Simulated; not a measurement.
Li₂CuO₂: computed properties

Theory: DFT PBE, scalar-relativistic, plane waves, PAW.

Settings: cutoff 420 eV, Γ-centred mesh 16×16×16 on the computed 5-atom cell, Gaussian smearing of 0.10 eV; collinear spin from starting moments 0 0 0.63 0.21 0.21 μB.

The structure is relaxed at this level of theory with its symmetry kept. Whether it is the stable form of this composition wasn't checked.

It takes space group Immm (No. 71, orthorhombic). The conventional cell has a = 2.901 Å, b = 3.719 Å, c = 9.320 Å, α = 90.00°, β = 90.00°, γ = 90.00°. Li (site symmetry mm2) has 4 O at 1.96 to 1.99 Å as nearest neighbours. Cu (site symmetry mmm) is surrounded by 4 O at 1.98 Å. O (site symmetry mm2) is surrounded by 4 Li at 1.96 to 1.99 Å and 2 Cu at 1.98 Å.

| Item | Value |
| --- | --- |
| Volume per atom | 10.06 Å³ |
| Formation energy from the elements' standard states (uncorrected) | -1.383 eV/atom |
| Kohn–Sham band gap | none (metal) |
| Density of states at the Fermi level | 0.03 states/eV per cell (so small that it hangs on the mesh: a semimetal, or crossings between mesh points) |
| Löwdin character within 0.5 eV of the Fermi level | Cu 3d 47 %, O 2p 47 % |
| Bader charges (e) | Li (2 in the cell) 0.87, Cu (1 in the cell) 0.93, O (2 in the cell) -1.34 |
| Total moment | 0.99 μB per cell |
| Site moments (μB; atoms counted from 1 over the whole cell) | Cu (atom 3) 0.57, O (atom 4) 0.19, O (atom 5) 0.19 |

Only this magnetic start was tried.

Cost: 4 timed runs behind this took 3.3 s to 3.2 min of wall time each, on one thread (processor not recorded). The program was a development build.
